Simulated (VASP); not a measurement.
## CaS (measured structure): a PBE single-point calculation in VASP

INCAR

```
PREC = Accurate
ENCUT = 520
SIGMA = 0.02
ISMEAR = -1
NBANDS = 15
EDIFF = 1E-7
LELF = .TRUE.
IBRION = -1
GGA = PE
LCHARG = .TRUE.
LREAL = .FALSE.
LASPH = .TRUE.
NSW = 0
NELM = 120
LWAVE = .FALSE.
ISIF = 2
```

KPOINTS

```
KPOINTS created by Atomic Simulation Environment
0
Gamma
8 8 8
0 0 0
```

KPOINTS_OPT

```
special points
7
Reciprocal
0.0000000000 0.0000000000 0.0000000000 1
0.5000000000 0.0000000000 0.5000000000 1
0.6250000000 0.2500000000 0.6250000000 1
0.3750000000 0.3750000000 0.7500000000 1
0.5000000000 0.5000000000 0.5000000000 1
0.5000000000 0.2500000000 0.7500000000 1
0.0000000000 0.5000000000 0.5000000000 1
```

POSCAR

```
Ca S
 1.0000000000000000
    -0.0000000000000000    2.8479357440312478    2.8479357440312478
     2.8479357440312478   -0.0000000000000000    2.8479357440312478
     2.8479357440312478    2.8479357440312478   -0.0000000000000000
 Ca  S
   1   1
Cartesian
  0.0000000000000000 -0.0000000000000000 -0.0000000000000000
  2.8479357440312478  2.8479357440312478  2.8479357440312478
```

VASP ran with the recommended PBE PAW datasets (16 valence electrons in the cell).

Command

```
mpirun -np 1 vasp_std
```

OSZICAR

```
N       E                     dE             d eps       ncg     rms          rms(c)
DAV:   1     0.107161680050E+03    0.10716E+03   -0.76637E+03   870   0.100E+03
DAV:   2    -0.584983040580E+01   -0.11301E+03   -0.10727E+03  1073   0.251E+02
DAV:   3    -0.103919716489E+02   -0.45421E+01   -0.45043E+01  1231   0.482E+01
DAV:   4    -0.106186988009E+02   -0.22673E+00   -0.22661E+00  1212   0.906E+00
DAV:   5    -0.106203327410E+02   -0.16339E-02   -0.16338E-02  1216   0.868E-01    0.505E+00
DAV:   6    -0.103647938692E+02    0.25554E+00   -0.39495E-01  1045   0.324E+00    0.338E+00
DAV:   7    -0.103573640421E+02    0.74298E-02   -0.10718E-01  1128   0.204E+00    0.180E+00
DAV:   8    -0.103642066669E+02   -0.68426E-02   -0.20067E-02   982   0.117E+00    0.330E-01
DAV:   9    -0.103637514067E+02    0.45526E-03   -0.10800E-03  1087   0.319E-01    0.829E-02
DAV:  10    -0.103640073804E+02   -0.25597E-03   -0.30302E-04  1121   0.124E-01    0.264E-02
DAV:  11    -0.103640508158E+02   -0.43435E-04   -0.73974E-05  1017   0.709E-02    0.243E-02
DAV:  12    -0.103640505379E+02    0.27781E-06   -0.38436E-06  1103   0.137E-02    0.632E-03
DAV:  13    -0.103640504534E+02    0.84497E-07   -0.50586E-07  1094   0.491E-03
   1 F= -.10364050E+02 E0= -.10364050E+02  d E =-.413629E-11
       N       E                     dE             ncg
DAV:   1    -0.160368145127E+03   -0.40327E+04      210
DAV:   2    -0.919246896097E+03   -0.75888E+03      266
DAV:   3    -0.947729504239E+03   -0.28483E+02      287
DAV:   4    -0.949408855726E+03   -0.16794E+01      309
DAV:   5    -0.949417140626E+03   -0.82849E-02      280
DAV:   6    -0.949417341813E+03   -0.20119E-03      321
DAV:   7    -0.949417343365E+03   -0.15524E-05      295
DAV:   8    -0.949417343387E+03   -0.21647E-07      225
```

From OUTCAR

```
k-points           NKPTS =     29   k-points in BZ     NKDIM =     29   number of bands    NBANDS=     15

   NELECT =      16.0000    total number of electrons

   dimension x,y,z NGX =    30 NGY =   30 NGZ =   30
   dimension x,y,z NGXF=    60 NGYF=   60 NGZF=   60

  energy-cutoff  :      520.00
  volume of cell :       46.20
      direct lattice vectors                 reciprocal lattice vectors
     0.000000000  2.847935744  2.847935744    -0.175565759  0.175565759  0.175565759
     2.847935744  0.000000000  2.847935744     0.175565759 -0.175565759  0.175565759
     2.847935744  2.847935744  0.000000000     0.175565759  0.175565759 -0.175565759

 k-points in reciprocal lattice and weights: KPOINTS created by Atomic Simulation Env
   0.00000000  0.00000000  0.00000000       0.002
   0.12500000  0.00000000  0.00000000       0.016
   0.25000000  0.00000000  0.00000000       0.016
   0.37500000  0.00000000  0.00000000       0.016
   0.50000000  0.00000000  0.00000000       0.008
   0.12500000  0.12500000  0.00000000       0.012
   0.25000000  0.12500000  0.00000000       0.047
   0.37500000  0.12500000  0.00000000       0.047
   ...

 E-fermi :   3.1437

 k-point     1 :       0.0000    0.0000    0.0000
  band No.  band energies     occupation
      1     -36.4746      2.00000
      2     -17.4546      2.00000
      3     -17.4546      2.00000
      4     -17.4546      2.00000
      5      -8.5994      2.00000
      6       2.7249      2.00000
      7       2.7249      2.00000
      8       2.7249      2.00000
      9       6.8697      0.00000
     10       6.8895      0.00000
     11       6.8895      0.00000
     12       6.8895      0.00000
     13       7.4828      0.00000
     14       7.4828      0.00000
     15      13.5897      0.00000

 k-point     2 :       0.1250    0.0000    0.0000
  band No.  band energies     occupation
      1     -36.4729      2.00000
      2     -17.4798      2.00000
      3     -17.4565      2.00000
      4     -17.4565      2.00000
      5      -8.4918      2.00000
      6       2.0654      2.00000
      7       2.5000      2.00000
      8       2.5000      2.00000
      9       6.8828      0.00000
     10       7.1178      0.00000
     11       7.1178      0.00000
     12       7.6416      0.00000
     13       7.8903      0.00000
     14       7.8903      0.00000
     15      13.7172      0.00000

 k-point     3 :       0.2500    0.0000    0.0000
  band No.  band energies     occupation
      1     -36.4689      2.00000
      2     -17.5393      2.00000
      3     -17.4612      2.00000
      4     -17.4612      2.00000
      5      -8.2187      2.00000
      6       0.9028      2.00000
      7       2.0570      2.00000
      8       2.0570      2.00000
      9       7.0100      0.00000
     10       7.6968      0.00000
     11       7.6968      0.00000
     12       8.9044      0.00000
     13       8.9044      0.00000
     14       8.9803      0.00000
     15      13.0856      0.00000

 k-point     4 :       0.3750    0.0000    0.0000
  band No.  band energies     occupation
      1     -36.4649      2.00000
      2     -17.5973      2.00000
      3     -17.4658      2.00000
      4     -17.4658      2.00000
      5      -7.9218      2.00000
      6      -0.0177      2.00000
      7       1.7000      2.00000
      8       1.7000      2.00000
      9       7.4432      0.00000
     10       8.4652      0.00000
     11       8.4652      0.00000
     12       9.3120      0.00000
     13      10.0682      0.00000
     14      10.0682      0.00000
     15      12.5986      0.00000

 k-point     5 :       0.5000    0.0000    0.0000
  band No.  band energies     occupation
      1     -36.4632      2.00000
      2     -17.6209      2.00000
      3     -17.4677      2.00000
      4     -17.4677      2.00000
      5      -7.7897      2.00000
      6      -0.3656      2.00000
      7       1.5689      2.00000
      8       1.5689      2.00000
      9       7.9438      0.00000
     10       8.7861      0.00000
     11       8.9209      0.00000
     12       8.9209      0.00000
     13      10.8699      0.00000
     14      10.8699      0.00000
     15      11.5739      0.00000

 k-point     6 :       0.1250    0.1250    0.0000
  band No.  band energies     occupation
      1     -36.4724      2.00000
      2     -17.4783      2.00000
      3     -17.4617      2.00000
      4     -17.4617      2.00000
      5      -8.4634      2.00000
      6       1.8303      2.00000
      7       2.5250      2.00000
      8       2.5250      2.00000
      9       6.5294      0.00000
     10       7.3118      0.00000
     11       7.4508      0.00000
     12       7.4508      0.00000
     13       7.5940      0.00000
     14       8.6949      0.00000
     15      13.9157      0.00000

 k-point     7 :       0.2500    0.1250    0.0000
  band No.  band energies     occupation
      1     -36.4692      2.00000
      2     -17.5210      2.00000
      3     -17.4686      2.00000
      4     -17.4655      2.00000
      5      -8.2649      2.00000
      6       1.0582      2.00000
      7       2.1239      2.00000
      8       2.2266      2.00000
      9       6.4877      0.00000
     10       7.7285      0.00000
     11       7.8741      0.00000
     12       8.2557      0.00000
     13       8.2579      0.00000
     14       9.9086      0.00000
     15      13.3782      0.00000

 k-point     8 :       0.3750    0.1250    0.0000
  band No.  band energies     occupation
      1     -36.4652      2.00000
      2     -17.5753      2.00000
      3     -17.4733      2.00000
      4     -17.4722      2.00000
      5      -7.9972      2.00000
      6       0.2832      2.00000
      7       1.6544      2.00000
      8       1.8547      2.00000
      9       6.8705      0.00000
     10       8.4470      0.00000
     11       8.5834      0.00000
     12       9.1431      0.00000
     13       9.1590      0.00000
     14      10.5832      0.00000
     15      12.2264      0.00000

 k-point     9 :       0.5000    0.1250    0.0000
  band No.  band energies     occupation
      1     -36.4627      2.00000
      2     -17.6076      2.00000
      3     -17.4800      2.00000
      4     -17.4729      2.00000
      5      -7.8180      2.00000
      6      -0.1671      2.00000
      7       1.4337      2.00000
      8       1.6159      2.00000
      9       7.5791      0.00000
     10       8.7646      0.00000
     11       8.9939      0.00000
     12       9.1772      0.00000
     13      10.1011      0.00000
     14      10.7790      0.00000
     15      11.5886      0.00000

 k-point    10 :      -0.3750    0.1250    0.0000
  band No.  band energies     occupation
      1     -36.4633      2.00000
      2     -17.6006      2.00000
      3     -17.4839      2.00000
      4     -17.4678      2.00000
      5      -7.8515      2.00000
      6      -0.0820      2.00000
      7       1.5057      2.00000
      8       1.5993      2.00000
      9       7.6979      0.00000
     10       8.5120      0.00000
     11       8.7593      0.00000
     12       9.3072      0.00000
     13       9.6920      0.00000
     14      10.8602      0.00000
     15      12.2935      0.00000

 k-point    11 :      -0.2500    0.1250    0.0000
  band No.  band energies     occupation
      1     -36.4665      2.00000
      2     -17.5590      2.00000
      3     -17.4804      2.00000
      4     -17.4609      2.00000
      5      -8.0736      2.00000
      6       0.5114      2.00000
      7       1.8110      2.00000
      8       1.8351      2.00000
      9       7.2382      0.00000
     10       7.7848      0.00000
     11       8.3759      0.00000
     12       8.5346      0.00000
     13       9.6052      0.00000
     14      10.0115      0.00000
     15      12.9374      0.00000

 k-point    12 :      -0.1250    0.1250    0.0000
  band No.  band energies     occupation
      1     -36.4705      2.00000
      2     -17.5087      2.00000
      3     -17.4693      2.00000
      4     -17.4562      2.00000
      5      -8.3363      2.00000
      6       1.3660      2.00000
      7       2.1751      2.00000
      8       2.2834      2.00000
      9       7.0315      0.00000
     10       7.2574      0.00000
     11       7.5588      0.00000
     12       7.7533      0.00000
     13       8.8014      0.00000
     14       8.8637      0.00000
     15      13.6040      0.00000

 k-point    13 :       0.2500    0.2500    0.0000
  band No.  band energies     occupation
      1     -36.4671      2.00000
      2     -17.5269      2.00000
      3     -17.4788      2.00000
      4     -17.4788      2.00000
      5      -8.1894      2.00000
      6       0.7637      2.00000
      7       2.1929      2.00000
      8       2.1929      2.00000
      9       5.8336      0.00000
     10       7.8783      0.00000
     11       7.9128      0.00000
     12       8.6224      0.00000
     13       8.6224      0.00000
     14      11.1311      0.00000
     15      12.6174      0.00000

 ...

  Total        0.1842634      0.1842634      0.1842634      0.0000000      0.0000000      0.0000000
  in kB        6.3904162      6.3904162      6.3904162      0.0000000      0.0000000      0.0000000
  external PRESSURE =       6.3904162 kB  Pullay stress =       0.0000000 kB

 POSITION                                       TOTAL-FORCE (eV/Angst)
 -----------------------------------------------------------------------------------
      0.00000      0.00000      0.00000         0.000000      0.000000      0.000000
      2.84794      2.84794      2.84794        -0.000000     -0.000000     -0.000000
 -----------------------------------------------------------------------------------
    total drift:                               -0.000000      0.000000      0.000000

  FREE ENERGIE OF THE ION-ELECTRON SYSTEM (eV)
  ---------------------------------------------------
  free  energy   TOTEN  =       -10.3640504534 eV

  energy  without entropy=      -10.3640504534  energy(sigma->0) =      -10.36405045
```

```yaml
gap_between_bands_v_and_c: 2.36 eV
least_direct_gap: 3.16 eV
pressure: 0.6 GPa
```

Band v is the last that the valence electrons fill when counted band by band, and c is the next.

The run took about 23 s on one core of a shared host (Intel Xeon Platinum 8488C) and held 0.18 GiB at most.
